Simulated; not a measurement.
**MnCl2 (Scacchite) under changes of volume**

One of the cells (22.840 Å³/atom); the others are scaled copies at fixed shape and fractional positions:

```
Mn Cl
1.0
     1.84300    1.06406    5.82333
    -1.84300    1.06406    5.82333
     0.00000   -2.12811    5.82333
Mn Cl
1 2
Direct
  0.00000 0.00000 0.00000
  0.75000 0.75000 0.75000
  0.25000 0.25000 0.25000
```

```yaml
Program: an electronic-structure code
Functional: PBE
Potentials_or_basis: built-in PAW
Cutoff: "420 eV (not typed: the program's choice for these potentials)"
k_mesh: 9 × 9 × 9
Occupations: fermi-dirac, width 0.05 eV
Spin: collinear spin, ferromagnetic start
Starting_moments: "[4.0, 0.0, 0.0] μB"
```

```csv
volume (Å³/atom),energy over the lowest point (meV/atom),pressure (GPa),gap on the mesh (eV),largest force (eV/Å)
21.469,8.31,2.7,1.46,0.192
21.926,2.50,1.4,1.56,0.314
22.383,0.00,0.3,1.65,0.427
22.840,?,?,?,?
23.297,3.58,-1.5,1.81,0.627
23.753,9.07,-2.3,1.88,0.716
24.210,16.70,-3.0,1.95,0.798
```

Question: What does the run at 22.840 Å³/atom give?

Answer: Energy over the lowest point 0.46 meV/atom; pressure -0.6 GPa; gap on the mesh 1.73 eV; largest force 0.531 eV/Å.

Worked out: A Birch-Murnaghan fit of order 3 (a polynomial in V^(-2/3)) to the other rows has its minimum at 22.53 Å³/atom with B0 = V·E''(V) = 49 GPa and B' = 4.4 at fixed shape and positions, which overstates the stiffness. It gives 0.46 meV/atom at 22.840 Å³/atom, against the run's 0.46, and -dE/dV = -0.6 GPa, against -0.6. A parabola through the other rows of the gap, of slope 4.03 eV per unit of ln V there, gives 1.73 eV, against the run's 1.73.

Energies are extrapolated to zero smearing.

Caveats: odd divisions of the mesh miss points on the zone boundary, where band edges often lie, so the gap on the mesh can be too wide; the cell's inner coordinates are idealised or old, which leaves forces on the atoms; a cell with one magnetic atom can't hold antiferromagnetic order, which such compounds often take.

A mesh can miss the band edges.

Cost: 7 timed runs behind this (PBE single point; inputs of 3 atoms) took 7.5 to 9.4 s of wall time each (median 7.8 s), on 2 threads of Arm Neoverse V2. Launch command: `dft run input.yaml --threads 2 --pin off --max-ram 5120MiB --backend cpu --events-out ev --progress --plain --runs-dir out`. The hosts were shared, so the times are rough. The program was a development build.
